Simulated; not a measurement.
**Calculated ³³S nuclear quadrupole resonance for As₂S₃**

Cell: a computed structure from the Materials Project (it need not be an observed phase), whose atoms a relaxation with r2SCAN at fixed cell left in place.

```
As S
1.0
     5.81432    0.00000    0.00000
     0.01406    8.95693    0.00000
     2.42470    2.06111   10.10809
As S
8 12
Direct
  0.60730 0.64096 0.32460
  0.39270 0.35904 0.67540
  0.17984 0.82808 0.16640
  0.82016 0.17192 0.83360
  0.62378 0.32487 0.16991
  0.37622 0.67513 0.83009
  0.06652 0.13928 0.32857
  0.93348 0.86072 0.67143
  0.09644 0.07764 0.12666
  0.90356 0.92236 0.87334
  0.49365 0.87759 0.24625
  0.50635 0.12241 0.75375
  0.24557 0.37599 0.25363
  0.75443 0.62401 0.74637
  0.94009 0.72977 0.36815
  0.05991 0.27023 0.63185
  0.69791 0.22932 0.37154
  0.30209 0.77068 0.62846
  0.74496 0.57394 0.12483
  0.25504 0.42606 0.87517
```

Atoms are numbered from 1 in the order listed; like atoms form one site, named after its first atom.

Method: Kohn–Sham DFT, r2SCAN, plane waves and PAW, scalar-relativistic, 500 eV cutoff, Γ-centred 5×3×3 k-points, Fermi–Dirac smearing 0.01 eV.

³³S: I = 3/2, Q = -69.40 mb (year-2017 value). Static lattice, zero field.

Task: Predict the zero-field ³³S lines of each site.

Result: For I = 3/2 there is one line, ν = (|C_Q|/2)(1 + η²/3)^½.

```
site   atoms  V_zz (10²¹ V/m²)  C_Q (MHz)     η  line frequencies (MHz)
  S9   9, 10            -18.97       31.8  0.59                    16.8
 S11  11, 12             -20.1       33.8  0.51                    17.6
 S13  13, 14             -20.2       33.8  0.50                    17.6
 S15  15, 16            -19.03       31.9  0.59                    16.9
 S17  17, 18            -19.17       32.2  0.60                    17.0
 S19  19, 20            -18.91       31.7  0.59                    16.8
```

At S9, S11, S13, S15, S17 and S19 V_zz stands upright on the plane of its two bonds (within 3°) in each case.

The relaxation (2 steps) took 4.1 min of wall time (16 min of CPU time) and 4.1 GiB at its peak, on 4 threads of Arm Neoverse N1 (aarch64; 36 cores open to the job, memory cap 8.0 GiB, no GPU), a shared host with a load of 0.9 a core.
